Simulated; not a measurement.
# Cd: the effect of target pressure

The system is Cd.

```
Cd
1.0
     2.97887    0.00000    0.00000
    -1.48944    2.57978    0.00000
     0.00000    0.00000    5.61765
Cd
2
Direct
  0.66667 0.33333 0.75000
  0.33333 0.66667 0.25000
```

Alike in all runs:

| Quantity | Value |
| --- | --- |
| Program | unnamed code |
| Task | relaxation of cell and atoms |
| Functional | PBEsol |
| Potentials or basis | all-electron LAPW, scalar-relativistic |
| Basis error allowed | 0.001 eV/atom |
| k mesh | 10 × 10 × 5 |
| Occupations | fermi-dirac, width 0.05 eV |
| Spin | no spin polarisation |

Each run relaxes the cell or the atoms first.

```tsv
target pressure	relaxed volume (Å³/atom)
0 GPa	20.93
5 GPa	19.52
10 GPa	18.49
20 GPa	17.11
30 GPa	?
```

Question: What does the run with target pressure 30 GPa give?

Answer: Relaxed volume 16.21 Å³/atom.

Worked out: In Murnaghan's law V^(-B') rises as a straight line in P. The other rows fit best with B' = 4.6, V0 = 20.93 Å³/atom and B0 = 60 GPa, which gives 16.15 Å³/atom at 30 GPa, against the run's 16.21.

Caveats: the volume moved by over 15 % (some runs).

Run times: 5 timed runs behind this (PBEsol cell relaxation; inputs of 2 atoms) took 1.7 to 3.2 min of wall time each (median 2.5 min), on one thread of Intel Xeon at 2.5 GHz (Skylake/Cascade Lake). The hosts were shared with other jobs. The program was a development build.
